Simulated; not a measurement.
MgTl: what symmetry allows forces and stress to be

```
Mg Tl
1.0
     3.63500    0.00000    0.00000
     0.00000    3.63500    0.00000
     0.00000    0.00000    3.63500
Mg Tl
1 1
Direct
  0.00000 0.00000 0.00000
  0.50000 0.50000 0.54127
```

These are results of DFT PBEsol, scalar-relativistic, plane waves, PAW, not measurements.

Settings: cutoff 420 eV, Γ-centred mesh 10×10×10 on the computed 2-atom cell, Gaussian smearing of 0.10 eV; no spin polarisation.

This distorted cell has space group P4mm, with 8 operations.

Question: Without a calculation: in which directions can each atom feel a force?

Answer: A force must be left unchanged by every operation that keeps its atom in place, so it lies in the space that those operations leave fixed. Atoms that the group maps onto each other feel forces of one size.
```json
{"atom": "Mg1", "site symmetry": "4mm", "operations at the site": "8", "equivalent to atom": "1", "allowed force (Cartesian)": "along (0.00, 0.00, 1.00)"}
{"atom": "Tl2", "site symmetry": "4mm", "operations at the site": "8", "equivalent to atom": "2", "allowed force (Cartesian)": "along (0.00, 0.00, 1.00)"}
```

That leaves 2 independent force components of 6, tied by 1 condition that the forces sum to zero, so 1 remains. A relaxation in this cell that keeps the symmetry moves the atoms in these directions alone.

Question: And the stress tensor?

Answer: It must be invariant under the point group, which leaves 2 independent components: yz, xz, xy vanish; xx = yy.

Question: Do the computed values obey this?

Answer: Yes. Forces (eV/Å):
```
Mg1  0.000  0.000  0.253
Tl2  0.000  0.000 -0.253
```

Stress (GPa, compression positive, xx yy zz yz xz xy): -0.21 -0.21 -0.48 0.00 0.00 0.00. The program imposes the same operations on density, forces and stress, so this confirms the analysis and is no independent test of the calculation.

Spin–orbit coupling is left out, which can shift energies with elements as heavy as these.

Run time: the PBEsol single point behind this (2 atoms in its input) needed 3.6 s of wall time on one thread (processor not recorded). The command was `dft run input.yaml --threads 1 --pin off --max-ram 1331MiB --backend cpu --events-out ev --progress --plain --runs-dir out`. The program was a development build.
